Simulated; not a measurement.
**What is wrong with this input? (MnGa₄)**

The input below was meant for crystalline MnGa₄, with PBEsol, plane waves and PAW.

```yaml
crystal:
  lattice:
    - [-2.77186439, 2.77186439, 2.77186439]
    - [2.77186439, -2.77186439, 2.77186439]
    - [2.77186439, 2.77186439, -2.77186439]
  atoms:
    - { symbol: Mn, position: [0.0, 0.0, 0.0] }
    - { symbol: Ga, position: [0.0, 0.0, 0.5] }
    - { symbol: Ga, position: [0.0, 0.5, 0.0] }
    - { symbol: Ga, position: [0.5, 0.0, 0.0] }
    - { symbol: Ga, position: [0.5, 0.5, 0.5] }
basis:
  ecutwfc: 420
kpoints:
  mp_grid: { grid: [10, 10, 10] }
hamiltonian:
  xc: pbesol
scf:
  occupations: { method: gaussian, width: 0.1 }
output:
  forces: true
  stress: true
  eigenvalues: true
```

Command:

```bash
dft run input.yaml --threads 1 --pin off --max-ram 2560MiB --backend cpu --events-out ev --progress --plain --runs-dir out
```

From the log (HF is the Harris–Foulkes energy, dr2 the density residual in eV):

```text
Pseudopotential: Mn, paw, valence charge 15, recommended cutoff 420 eV (normal)
Pseudopotential: Ga, paw, valence charge 13, recommended cutoff 420 eV (normal)
Crystal: 5 atoms, lattice volume = 85.188 Å³
Basis set: ecut = 420 eV, 1601 PW (Γ), exchange–correlation on 72×72×72 points (8 copies of the dense FFT grid, shifted against one another)
Bands: 41, of which v1, the nominal top of the filled ones, is band 34 counted from 1 (33 counted from 0)
Symmetry: 48 space group operations
Space group: Im-3m (ITA 229), of the structure as read, at distance tolerance 4.4e-5 Å
k-points: 47 of 1000
PAW frozen core: Mn, regenerated for the run's functional, and the local potential with it (the file was generated under x = pbe(κ = 0.804, μ = 0.2195), c = pbe(β = 0.0667))
PAW frozen core: Ga, regenerated for the run's functional, and the local potential with it (the file was generated under x = pbe(κ = 0.804, μ = 0.2195), c = pbe(β = 0.0667))
Initial density: superposition of atomic densities, corrected by the library's trained network
SCF iter   1: HF=-18842.573692 eV  Δρ=3.24e-2  dr2=1.15e0
SCF iter   2: HF=-18842.518029 eV  Δρ=1.61e-2  dr2=3.20e-1
SCF iter   3: HF=-18842.498577 eV  Δρ=2.17e-3  dr2=3.64e-3
SCF iter   4: HF=-18842.496505 eV  Δρ=1.21e-3  dr2=1.24e-3
   ...
SCF iter   7: HF=-18842.496225 eV  Δρ=3.68e-5  dr2=1.62e-6
SCF iter   8: HF=-18842.496225 eV  Δρ=1.13e-5  dr2=1.23e-7
SCF iter   9: F=-18842.496225 eV  HF=-18842.496225 eV  Δρ=3.76e-6  dr2=1.48e-8
SCF 1 converged in 9 iterations: F = -18842.496225 eV  dr2 = 1.48e-8
SCF converged after 9 iterations
Free energy (F): -18842.496225 eV
E sigma→0 (E₀):  -18842.486524 eV
Entropy (-TS):   -0.019403 eV (-3.881 meV/atom)
Fermi energy:    11.136215 eV
--- Forces (eV/Å), atoms counted from 1 ---
  atom   1  Mn    -0.00000000     0.00000000     0.00000000
  atom   2  Ga     0.00000000     0.00000000     0.00000000
  atom   3  Ga     0.00000000    -0.00000000     0.00000000
  atom   4  Ga     0.00000000     0.00000000    -0.00000000
  atom   5  Ga     0.00000000    -0.00000000    -0.00000000
--- Stress (GPa, compression-positive) ---
       -2.094019      -0.000000      -0.000000
        0.000000      -2.094019      -0.000000
        0.000000      -0.000000      -2.094019
  P = ⅓ Tr σ = -2.0940 GPa (-20.940 kbar)
```

Question: The run finished without an error. What is wrong all the same?

Answer: The fault is no spin polarisation on a magnet. Without spin the run can't find the magnetic state. The cure is spin polarisation with moments.

The change to the input:

```diff
 crystal:
   atoms:
-    - { symbol: Mn, position: [0.0, 0.0, 0.0] }
+    - { symbol: Mn, position: [0.0, 0.0, 0.0], spin: 0.59 }
+magnetization:
+  spin_polarized: true
```

With the mended input the run converges and gives a pressure of -1.85 GPa, no gap. The faulty run's energy lay 5.26 meV per atom higher.

Time of the mended run: 51 s on 1 thread of Intel(R) Xeon(R) Processor @ 2.50GHz (Skylake/Cascade Lake), on a shared host, peak memory 0.57 GiB.